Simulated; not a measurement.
How much do the gradients of Ba₃Ta₂ZnO₉ depend on the method?

Cell: a Materials Project structure (computed, not necessarily an observed phase).

Space group P-3m1 (No. 164); a = 5.8522, c = 7.1850 Å, γ = 120.00°.

```
site  Wyckoff  site symmetry       x       y       z
 Ba1       2d            3m.  0.3333  0.6667  0.6622
 Ba3       1a           -3m.  0.0000  0.0000  0.0000
  Ta       2d            3m.  0.3333  0.6667  0.1750
  Zn       1b           -3m.  0.0000  0.0000  0.5000
  O7       6i            .m.  0.1728  0.8272  0.3229
 O13       3e          .2/m.  0.5000  0.0000  0.0000
```

One atom of each set is listed.

First run. Level of theory: DFT, PBE, plane waves and PAW, scalar-relativistic, 420 eV cutoff, Γ-centred 5×5×3 k-points, Fermi–Dirac smearing 0.02 eV.

```json
{"site": "Ba1", "V_zz (10²¹ V/m²)": "0.74", "η": "0.00"}
{"site": "Ba3", "V_zz (10²¹ V/m²)": "-1.20", "η": "0.00"}
{"site": "Ta", "V_zz (10²¹ V/m²)": "3.39", "η": "0.00"}
{"site": "Zn", "V_zz (10²¹ V/m²)": "-0.43", "η": "0.00"}
{"site": "O7", "V_zz (10²¹ V/m²)": "2.09", "η": "0.02"}
{"site": "O13", "V_zz (10²¹ V/m²)": "2.51", "η": "0.05"}
```

Second run. The same atoms and settings, except that the functional is r2SCAN and the cutoff is 500 eV.

(1) What does the second run give?

Answers

(1) 

```json
{"site": "Ba1", "V_zz": "0.78", "η": "0.00", "change of V_zz": "+0.04"}
{"site": "Ba3", "V_zz": "-1.21", "η": "0.00", "change of V_zz": "-0.01"}
{"site": "Ta", "V_zz": "3.34", "η": "0.00", "change of V_zz": "-0.05"}
{"site": "Zn", "V_zz": "-0.44", "η": "0.00", "change of V_zz": "-0.01"}
{"site": "O7", "V_zz": "2.22", "η": "0.02", "change of V_zz": "+0.13"}
{"site": "O13", "V_zz": "2.74", "η": "0.05", "change of V_zz": "+0.23"}
```

The largest change of V_zz is on O13, from 2.51 to 2.74. In per cent, |V_zz| changes by +1 to +5 on Ba, -1 on Ta, +6 to +9 on O (all sites that start above 0.5).

Without spin–orbit coupling the gradients at and beside Ta can be off by some per cent, at some sites by more.
For the first run: With these PAW files V_zz is typically within 2 to 3 % of all-electron values, but misses above 10 % occur on Ta.
For the second run: At this cell the r2SCAN pressure is -5 GPa, so with r2SCAN the cell would shrink if it were relaxed. The entry's cell may itself be off. The largest force is 0.3 eV/Å, so the atoms aren't at the calculated equilibrium and relaxing them would move these values. With these PAW files V_zz is typically within 2 to 3 % of all-electron values, but misses above 10 % occur on Ta, Zn.

Of two timed runs behind this (inputs of 15 atoms), the shorter took 16 s of wall time and the longer 28 s, on one thread of Intel Xeon Platinum 8488C (Sapphire Rapids). Launch command: `dft run input.yaml --threads 1 --pin off --max-ram 2560MiB --backend cpu --events-out ev --progress --plain --runs-dir out`. The hosts were shared, and the program was a development build.
